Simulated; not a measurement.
# Trial inputs on VH2

The reference input for the program (plane-wave DFT with PAW):

```yaml
crystal:
  lattice:
    - [0.0, 2.1355, 2.1355]
    - [2.1355, 0.0, 2.1355]
    - [2.1355, 2.1355, 0.0]
  atoms:
    - { symbol: V, position: [0.0, 0.0, 0.0], spin: 2.0 }
    - { symbol: H, position: [0.25, 0.25, 0.25] }
    - { symbol: H, position: [0.75, 0.75, 0.75] }
basis:
  ecutwfc: 420
kpoints:
  mp_grid: { grid: [6, 6, 6] }
hamiltonian:
  xc: pbe
scf:
  occupations: { method: gaussian, width: 0.1 }
  lower_state_search: "off"
output:
  forces: true
  stress: true
  eigenvalues: true
  populations: true
magnetization:
  spin_polarized: true
```

Command:

```bash
dft run input.yaml --threads 1 --pin off --max-ram 1331MiB --backend cpu --events-out ev --progress --plain --runs-dir out
```

The run converges in 20 SCF iterations on 16 irreducible k-points: pressure -7.21 GPa, no gap, cell moment 0.00 μB. It warns that the starting moments were lost.

Settings here are deliberately varied, not converged. Each trial's input is given as a difference from the reference's; energies are extrapolated to zero smearing where there is one, and pressure is positive in compression.

Trial 1:

```diff
 crystal:
   atoms:
-    - { symbol: V, position: [0.0, 0.0, 0.0], spin: 2.0 }
+    - { symbol: V, position: [0.0, 0.0, 0.0] }
 basis:
-  ecutwfc: 420
+  ecutwfc: "24 Ha"
 kpoints:
-  mp_grid: { grid: [6, 6, 6] }
+  mp_grid: { grid: [1, 3, 4] }
 scf:
-  lower_state_search: "off"
 output:
-  populations: true
+dielectric:
+  field_mesh: kpoints
-magnetization:
-  spin_polarized: true
```

The program refuses the input:

```text
Error: dielectric: with output.stress: true / relax.cell: / md.ensemble: npt_langevin / elastic: — a dielectric run assembles no stress — the request is not carried onto its reference SCF, so the run would end without the tensor the deck asked for; drop the stress request and compute the stress in a separate scf run of the same crystal
```

Next try, with these keys changed back:

```diff
-dielectric:
-  field_mesh: kpoints
```

The run converges in 7 SCF iterations on 7 irreducible k-points: energy 82.8 meV per atom above the reference, pressure -0.92 GPa, largest force 0.336 eV/Å, no gap. It warns that the mesh lowers the symmetry.

Trial 2:

```diff
 crystal:
   atoms:
-    - { symbol: V, position: [0.0, 0.0, 0.0], spin: 2.0 }
+    - { symbol: V, position: [0.0, 0.0, 0.0] }
 basis:
-  ecutwfc: 420
+  ecutwfc: high
+  precision: f64
 scf:
-  occupations: { method: gaussian, width: 0.1 }
-  lower_state_search: "off"
+  occupations: { method: cold, width: "0.005 Ry" }
+  n_extra_bands: 30
+  max_iter: 61
 output:
-  forces: true
+  forces: false
-  populations: true
-magnetization:
-  spin_polarized: true
```

The program refuses the input:

```text
Error: YAML parse error: error: line 11 column 12: expected `<number> [<unit>]`, got `high`
```

Trial 3:

```diff
 crystal:
   atoms:
-    - { symbol: V, position: [0.0, 0.0, 0.0], spin: 2.0 }
+    - { symbol: V, position: [0.0, 0.0, 0.0] }
 kpoints:
-  mp_grid: { grid: [6, 6, 6] }
+  mp_grid: { grid: [4, 5, 2], shift: [0.5, 0.5, 0.5] }
 scf:
-  occupations: { method: gaussian, width: 0.1 }
-  lower_state_search: "off"
+  occupations: { method: gaussian, width: "0.01 Ry" }
 output:
-  populations: true
-magnetization:
-  spin_polarized: true
```

The run converges in 6 SCF iterations on 20 irreducible k-points: energy 52.9 meV per atom above the reference, pressure -6.12 GPa, largest force 0.192 eV/Å, no gap. It warns that the mesh lowers the symmetry.

Trial 4:

```diff
 crystal:
   atoms:
-    - { symbol: V, position: [0.0, 0.0, 0.0], spin: 2.0 }
+    - { symbol: V, position: [0.0, 0.0, 0.0] }
 basis:
-  ecutwfc: 420
+  ecutwfc: "20 Ry"
 scf:
-  lower_state_search: "off"
+  max_iter: 100
 output:
-  populations: true
-magnetization:
-  spin_polarized: true
```

The run converges in 6 SCF iterations on 16 irreducible k-points: energy 219 meV per atom above the reference, pressure -9.64 GPa, no gap. It warns that the cutoff lies under the recommended one, 420 eV for these potentials.

Trial 5:

```diff
 crystal:
   atoms:
-    - { symbol: V, position: [0.0, 0.0, 0.0], spin: 2.0 }
+    - { symbol: V, position: [0.0, 0.0, 0.0] }
 basis:
-  ecutwfc: 420
+  ecutwfc: "18 Ry"
 hamiltonian:
-  xc: pbe
+  xc: pbesol
 scf:
-  occupations: { method: gaussian, width: 0.1 }
-  lower_state_search: "off"
+  occupations: { method: fermi_dirac }
+  mixing:
+    beta: 0.044
+    ndim: 4
+    preconditioner: kerker_dos
+    globalisation: backtrack
+    q_tf: 1.2
+  max_iter: 70
 output:
-  populations: true
-magnetization:
-  spin_polarized: true
```

The run converges in 9 SCF iterations on 16 irreducible k-points: pressure -22.29 GPa (unreliable at so low a cutoff), no gap. It warns that the cutoff lies under the recommended one, 420 eV for these potentials.

Trial 6:

```diff
 crystal:
   atoms:
-    - { symbol: V, position: [0.0, 0.0, 0.0], spin: 2.0 }
+    - { symbol: V, position: [0.0, 0.0, 0.0] }
 kpoints:
-  mp_grid: { grid: [6, 6, 6] }
+  mp_grid: { kspacing: 0.56 }
 scf:
-  lower_state_search: "off"
 output:
-  populations: true
-magnetization:
-  spin_polarized: true
```

The run converges in 6 SCF iterations on 10 irreducible k-points: energy 24.4 meV per atom above the reference, pressure -6.36 GPa, no gap.

Trial 7:

```diff
 crystal:
   atoms:
-    - { symbol: V, position: [0.0, 0.0, 0.0], spin: 2.0 }
+    - { symbol: V, position: [0.0, 0.0, 0.0] }
 basis:
+  ecutrho_ratio: 2
 kpoints:
-  mp_grid: { grid: [6, 6, 6] }
+  mp_grid: { grid: [4, 4, 4], shift: [0.5, 0.5, 0] }
 scf:
-  lower_state_search: "off"
+  max_iter: 78
 output:
-  populations: true
-magnetization:
-  spin_polarized: true
```

The run converges in 6 SCF iterations on 11 irreducible k-points: energy 0.25 meV per atom below the reference, pressure -7.27 GPa, no gap. It warns that the density cutoff lies under the recommended one; that the mesh lowers the symmetry.

Trial 8:

```diff
 crystal:
   atoms:
-    - { symbol: V, position: [0.0, 0.0, 0.0], spin: 2.0 }
+    - { symbol: V, position: [0.0, 0.0, 0.0] }
 basis:
-  ecutwfc: 420
+  ecutwfc: 340
 scf:
-  lower_state_search: "off"
 output:
-  populations: true
-magnetization:
-  spin_polarized: true
```

The run converges in 6 SCF iterations on 16 irreducible k-points: energy 15.5 meV per atom above the reference, pressure -7.07 GPa, no gap. It warns that the cutoff lies under the recommended one, 420 eV for these potentials.

Wall time of the runs with 3 atoms in the input, where recorded: PBE single point (7 runs), 1.5 to 5.5 s each; PBEsol single point, 2.1 s. They ran on one thread (processor not recorded). Each time covers all that its run computed. The program was a development build.
